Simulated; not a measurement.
# CoO (Fm-3m): single point with r2SCAN

Aim: the single point of CoO with r2SCAN.

Everything below comes from runs of the program. Logs are shortened: lines on timing, memory, paths and dates and some standing lists are left out, and cuts for length are marked.

### Step 1. The cell of the first run

It takes space group Fm-3m (No. 225, cubic). Conventional cell: a = 4.263 Å, b = 4.263 Å, c = 4.263 Å, α = 90.00°, β = 90.00°, γ = 90.00°. Around Co (site symmetry m-3m) lie 6 O at 2.13 Å. Around O (site symmetry m-3m) lie 6 Co at 2.13 Å.

### Step 2. Single point, r2SCAN (another cell of the same crystal, with 4 atoms)

Contents of input.yaml:

```yaml
crystal:
  lattice:
    - [2.1315, 2.1315, 4.263]
    - [2.1315, -2.1315, 0.0]
    - [2.1315, 2.1315, 0.0]
  atoms:
    - { symbol: Co, position: [0.0, 0.0, 0.0] }
    - { symbol: Co, position: [0.5, 0.5, 0.0] }
    - { symbol: O, position: [0.5, 0.0, 0.5] }
    - { symbol: O, position: [0.0, 0.5, 0.5] }
hamiltonian:
  xc: r2scan
  pseudopotentials: { kind: paw }
kpoints:
  mp_grid: { grid: [8, 8, 8] }
scf:
  occupations: { method: fermi_dirac, width: 0.05 }
output:
  forces: true
  stress: true
  eigenvalues: true
```

Potentials or basis: built-in PAW.

On the command line:

```bash
$ dft run input.yaml --threads 2 --pin off --max-ram 5632MiB --backend cpu --events-out ev --progress --plain --runs-dir out
```

Standard output:

```text
Warning: RAYON_NUM_THREADS=2 ignored (pool sized by the plan → 2); use --threads N
Engine: dft, aarch64-unknown-linux-gnu
Pseudopotentials: kind: paw
Pseudopotential: Co, paw, valence charge 17, recommended cutoff 500 eV (meta_gga), Co.paw
Pseudopotential: O, paw, valence charge 6, recommended cutoff 500 eV (meta_gga), O.paw
Functional definition: r2SCAN
  parameter k0 = 0.174
  parameter k1 = 0.065
  parameter a1 = 4.9479
  exchange = r2scan_x(k0 = k0, k1 = k1, a1 = a1)
  correlation = r2scan_c
Crystal: 4 atoms, lattice volume = 38.736 Å³
Basis set: ecut = 500 eV, 999 PW (Γ), exchange–correlation on 160×96×96 points (64 copies of the dense FFT grid, shifted against one another)
Bands: 28, of which v1, the nominal top of the filled ones, is band 23 counted from 1 (22 counted from 0)
Symmetry: 32 space group operations
Space group: Fm-3m (ITA 225), of the structure as read, at distance tolerance 3.4e-5 Å
k-points: 75 of 512
Non-local potential: Co, projectors of the file, l = 0: 3, l = 1: 2, l = 2: 3, l = 3: 1
Non-local potential: O, projectors of the file, l = 0: 2, l = 1: 2, l = 2: 1
PAW form: soft (Blöchl's): semilocal exchange-correlation on the pseudo side does not see the compensation charge
PAW frozen core: Co, regenerated for the run's functional (the file was generated under x = pbe(κ = 0.804, μ = 0.2195149727645171), c = pbe(β = 0.06672455060314922))
PAW frozen core: O, regenerated for the run's functional (the file was generated under x = pbe(κ = 0.804, μ = 0.2195149727645171), c = pbe(β = 0.06672455060314922))
PAW one-centre angular grid: Co, 590 points (default); XC on 160 Gauss nodes
PAW one-centre angular grid: O, 302 points (default); XC on 160 Gauss nodes
Initial density: superposition of atomic densities (neutral atoms: chi_scale 0, normalization atom), corrected by the library's trained network
Initial wavefunctions: pseudopotential atomic-orbital guess
Functional: x = r2scan, c = r2scan; τ floored in thin density (d = 2e-4 eV/Å³)
SCF iter   1: F=—  HF=-11396.623077 eV  |F-HF|=—  |Δ(HF+E_count)|=         —  Δρ=2.52e-2  dr2=8.40e-2  dr2_τ=3.17e-1  ethr=1.77e-3  ⟨swp⟩=5.5  Hψ=7301  notcnv=0
preconditioner: auto → Kerker (q_TF=auto, 2.808 Å⁻¹)  [metal: Δε(μ)=0.024 eV  Ē_g=8.836 eV  σ=0.050 eV  W_gap=0.12  n_scr=14 (ndim 8)  ℏωp=32.7 eV  f_vac=0.000  D(μ)=5.90/eV (n_scr^D=98)]
SCF iter   2: F=—  HF=-11396.826124 eV  |F-HF|=—  |Δ(HF+E_count)|=   2.03e-1  Δρ=1.61e-2  dr2=3.30e-2  dr2_τ=3.51e-3  ethr=1.83e-4  ⟨swp⟩=2.0  Hψ=4198  notcnv=0  defer=2
SCF iter   3: F=—  HF=-11396.839835 eV  |F-HF|=—  |Δ(HF+E_count)|=   1.37e-2  Δρ=9.35e-3  dr2=1.79e-2  dr2_τ=5.94e-4  ethr=7.17e-5  ⟨swp⟩=2.1  Hψ=4203  notcnv=0  defer=2
SCF iter   4: F=—  HF=-11396.835601 eV  |F-HF|=—  |Δ(HF+E_count)|=   4.23e-3  Δρ=2.47e-3  dr2=1.08e-3  dr2_τ=1.82e-4  ethr=3.89e-5  ⟨swp⟩=2.6  Hψ=3679  notcnv=0  defer=2
SCF iter   5: F=—  HF=-11396.835781 eV  |F-HF|=—  |Δ(HF+E_count)|=   1.80e-4  Δρ=1.63e-3  dr2=9.99e-4  dr2_τ=1.02e-4  ethr=2.36e-6  ⟨swp⟩=2.0  Hψ=3359  notcnv=0  defer=2
SCF iter   6: F=—  HF=-11396.835665 eV  |F-HF|=—  |Δ(HF+E_count)|=   1.17e-4  Δρ=1.03e-3  dr2=4.09e-4  dr2_τ=8.64e-6  ethr=2.17e-6  ⟨swp⟩=1.0  Hψ=2162  notcnv=0  defer=2
SCF iter   7: F=—  HF=-11396.835603 eV  |F-HF|=—  |Δ(HF+E_count)|=   6.21e-5  Δρ=2.44e-4  dr2=2.00e-5  dr2_τ=4.38e-7  ethr=8.90e-7  ⟨swp⟩=2.2  Hψ=2634  notcnv=0  defer=2
SCF iter   8: F=—  HF=-11396.835605 eV  |F-HF|=—  |Δ(HF+E_count)|=   2.34e-6  Δρ=1.27e-4  dr2=5.15e-6  dr2_τ=1.79e-7  ethr=4.35e-8  ⟨swp⟩=1.8  Hψ=2557  notcnv=0  defer=2
SCF iter   9: F=—  HF=-11396.835604 eV  |F-HF|=—  |Δ(HF+E_count)|=   1.07e-6  Δρ=2.15e-5  dr2=1.67e-7  dr2_τ=1.10e-8  ethr=1.12e-8  ⟨swp⟩=2.8  Hψ=4074  notcnv=0  defer=2
SCF iter  10: F=-11396.835604 eV  HF=-11396.835604 eV  |F-HF|=2.13e-9  |Δ(HF+E_count)|=   2.96e-8  Δρ=4.45e-6  dr2=4.86e-9  dr2_τ=1.14e-10  ethr=2.17e-10  ⟨swp⟩=4.3  Hψ=7342  notcnv=0
SCF 1 converged in 10 iterations: F = -11396.835604 eV  dr2 = 4.86e-9
SCF converged after 10 iterations
Free energy (F): -11396.835604 eV
Harris-Foulkes:  -11396.835604 eV  (|F-HF|=2.13e-9)
Internal energy: -11396.789701 eV  (E = F + TS)
E sigma→0 (E₀):  -11396.812653 eV
Entropy (-TS):   -0.045902 eV (-11.476 meV/atom)
Fermi energy:    13.793693 eV
--- Per-component energies (eV) ---
  E_band       = -655.330185
  E_kinetic    = 1240.153676
  E_local      = -6901.042308  (includes V_loc(G=0)·N_el)
  E_nonlocal   = 1034.517336
  E_hartree    = 2844.559292
  E_xc         = -453.148245
  E_vxc        = -656.448364  (∫ρ·V_xc dr)
  E_paw        = -3377.047273  (= ΣΔE_a)
  E_vpaw       = -1102.678964  (= ΣTr[D̂ρ^β])
  E_aug_tail   = 0.002246  (compensation charges beyond the density's cutoff)
  E_vtau       = 41.054086  (kinetic-family band-sum trace: ∫τ·v_τ [+ j·A + Jᵃ·Aᵃ] dr)
  E_ewald      = -5784.130132
  E_core_change = -0.654294  (= ΣΔE_core)
  E_smearing   = -0.045902  (= −TS)
  E_closure    = 0.000000  (closes the sum)
  Σ components = -11396.835604   (vs F -11396.835604, Δ=0.00e0)
--- Forces (eV/Å), atoms counted from 1 ---
  atom   1  Co     0.00000000    -0.00000000    -0.00000000
  atom   2  Co     0.00000000     0.00000000    -0.00000000
  atom   3  O      0.00000000     0.00000000    -0.00000000
  atom   4  O      0.00000000    -0.00000000    -0.00000000
  max |Σ_I F_I| component: 1.25e-28 eV/Å
--- Stress (GPa, compression-positive) ---
      -26.439214       0.000000       0.000000
        0.000000     -26.439214       0.000000
       -0.000000      -0.000000     -26.194297
  P = ⅓ Tr σ = -26.3576 GPa (-263.576 kbar)
--- Band table (eV; the first three rows and the last of 75) ---
  k-point 0: bands = ["-84.5781", "-84.5733", "-46.5043", "-46.4809", "-46.4809", "-46.4681", "-46.4660", "-46.4660", "-7.9399", "-6.7639", "6.4962", "8.8380", "8.8380", "10.0032", "10.0032", "10.0032", "10.7611", "11.7245", "11.7245", "11.7265", "12.8332", "12.8332", "12.8597", "12.8608", "13.2867", "13.7212", "15.2356", "20.5336"]
  k-point 1: bands = ["-84.5775", "-84.5735", "-46.5017", "-46.4826", "-46.4795", "-46.4728", "-46.4679", "-46.4667", "-7.7910", "-6.7715", "6.5392", "8.2632", "8.6851", "8.9557", "9.5390", "9.5390", "11.1922", "11.8820", "11.8833", "11.9610", "12.8046", "12.8492", "13.3572", "13.3582", "13.5977", "13.8810", "16.1726", "20.9683"]
  k-point 2: bands = ["-84.5763", "-84.5739", "-46.5000", "-46.4867", "-46.4822", "-46.4760", "-46.4699", "-46.4686", "-7.4095", "-6.7868", "6.2992", "7.2266", "7.7120", "8.3732", "8.7762", "8.7764", "11.8762", "12.1841", "12.1853", "12.3061", "12.7212", "12.8580", "14.3016", "14.3025", "14.3377", "14.3474", "17.8883", "21.3967"]
  k-point 74: bands = ["-84.5733", "-84.5733", "-46.5022", "-46.5022", "-46.4830", "-46.4830", "-46.4809", "-46.4809", "-6.7639", "-6.7639", "6.4963", "6.4963", "8.8379", "8.8379", "8.8380", "8.8380", "10.7593", "10.7593", "12.8332", "12.8332", "12.8353", "12.8353", "13.2858", "13.2858", "13.7220", "13.7220", "20.5335", "20.5335"]
```

It took 7.3 s on 2 threads of Arm Neoverse V1, shared host; peak memory 0.47 GiB.

What came out:

| Item | Value |
| --- | --- |
| Free energy | -11396.8356 eV |
| Pressure | -26.4 GPa |
| Band gap on the k mesh | none (metal or under the smearing width) |

Caveat: the run breaks the cell's symmetry a little; the run has no spin polarisation; semilocal functionals often make such compounds metallic where correlation or magnetic order opens a gap, which also shifts bond lengths; the PAW data sets come from PBE, with cores solved anew for the run's functional, which leaves a small shift of forces and pressure.
